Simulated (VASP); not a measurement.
Here is a VASP 6.6.1 calculation.

The input INCAR:

```
SYSTEM = WS2
PREC = Accurate ; ENCUT = 600
EDIFF = 1E-7 ; ISMEAR = 0
SIGMA = 0.03 ; LREAL = .False.
LASPH = .True. ; NELM = 80
ALGO = Normal ; ISIF = 3
LWAVE = .False. ; LCHARG = .False.
GGA = PE ; IBRION = 2
NSW = 90 ; EDIFFG = -0.005
LATTICE_CONSTRAINTS = .TRUE. .TRUE. .FALSE.
```

Contents of KPOINTS:

```
Automatic mesh
0
Gamma
  12 12 1
  0 0 0
```

POSCAR

```
WS2                                     
1.0
    3.1872567777      0.0000000000      0.0000000000
   -1.5936283888      2.7602453338      0.0000000000
    0.0000000000      0.0000000000     21.1250000000
  S               W             
     2     1
Direct
     0.3333333300000021    0.6666666699999979    0.4256141043553729
     0.3333333300000021    0.6666666699999979    0.5743858956446269
     0.6666666699999979    0.3333333300000021    0.5000000000000000
```

Potentials or basis: VASP PAW PBE potentials, release 64 (S, W_sv).

Command:

```sh
$ cat potpaw_PBE.64/S/POTCAR potpaw_PBE.64/W_sv/POTCAR > POTCAR
$ mpirun -np 1 vasp_std > vasp.out
```

Problem. Estimate the band gap on the k mesh.

Solution. 1.81 eV, direct.

Final structure:
```cif
data_structure
_symmetry_space_group_name_H-M 'P 1'
_symmetry_Int_Tables_number 1
_cell_length_a 3.1873
_cell_length_b 3.1873
_cell_length_c 21.1250
_cell_angle_alpha 90.000
_cell_angle_beta 90.000
_cell_angle_gamma 120.000
_cell_volume 185.85
loop_
_atom_site_label
_atom_site_type_symbol
_atom_site_fract_x
_atom_site_fract_y
_atom_site_fract_z
_atom_site_occupancy
S1 S 0.33333 0.66667 0.42561 1
S2 S 0.33333 0.66667 0.57439 1
W1 W 0.66667 0.33333 0.50000 1
```

Caveat: the relaxation stopped at its first step, so nothing moved; spin-orbit coupling is left out, which moves the levels of the heavy elements. As with any semilocal functional, this PBE gap is likely too small.

Time and hardware: the PBE cell relaxation behind this (3 atoms in its input) took 2.3 min of wall time on one MPI rank of Intel Xeon Platinum 8488C (Sapphire Rapids). The host was shared, so the time is rough.
